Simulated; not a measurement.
ScSi:

```
CELL_PARAMETERS angstrom
1.99696 -4.95349 0.00000
1.99696 4.95349 0.00000
0.00000 0.00000 3.66745
ATOMIC_POSITIONS crystal
Sc 0.86079 0.13921 0.25000
Sc 0.13921 0.86079 0.75000
Si 0.58056 0.41944 0.25000
Si 0.41944 0.58056 0.75000
```

The cell is a database's computed one.

- Program: an electronic-structure code
- Task: single point
- Functional: PBE
- Potentials or basis: built-in PAW
- Cutoff: 420 eV (not typed: the program's choice for these potentials)
- k mesh: 7 × 7 × 7
- Occupations: fermi-dirac, width 0.05 eV
- Spin: no spin polarisation

On this cell: pressure 0.1 GPa; largest force 0.082 eV/Å; band gap on the k mesh none (metal or under the smearing width).

The same run follows on a disturbed copy (atoms moved at random, drawn with an rms of 0.05 Å):

```
Sc Si
1.0
     1.99696   -4.95349    0.00000
     1.99696    4.95349    0.00000
     0.00000    0.00000    3.66745
Sc Si
2 2
Direct
  0.87407 0.15928 0.25354
  0.14582 0.86295 0.74379
  0.56769 0.41171 0.24186
  0.43305 0.58839 0.74360
```

Q: What does the disturbed cell give?

A: The energy (extrapolated to zero smearing) moves by +11.1 meV/atom; pressure 0.3 GPa; largest force 0.599 eV/Å; band gap on the k mesh none (metal or under the smearing width).

Forces in eV/Å, atoms in the order of the input:
```
Sc  -0.368 -0.174 -0.249
Sc  -0.204  0.126  0.014
Si   0.461 -0.363  0.119
Si   0.110  0.411  0.116
```

Stress tensor (GPa, compression positive):
```
-0.68 -0.17  0.07
-0.17  0.90 -0.40
 0.07 -0.40  0.77
```

Timing: of two timed runs behind this (PBE single point; inputs of 4 atoms), the shorter took 4.9 s of wall time and the longer 14 s, on 2 threads of Intel Xeon at 2.7 GHz. Launch command: `dft run input.yaml --threads 2 --pin off --max-ram 5120MiB --backend cpu --events-out ev --progress --plain --runs-dir out`. The hosts were shared, so the times are rough. The program was a development build.
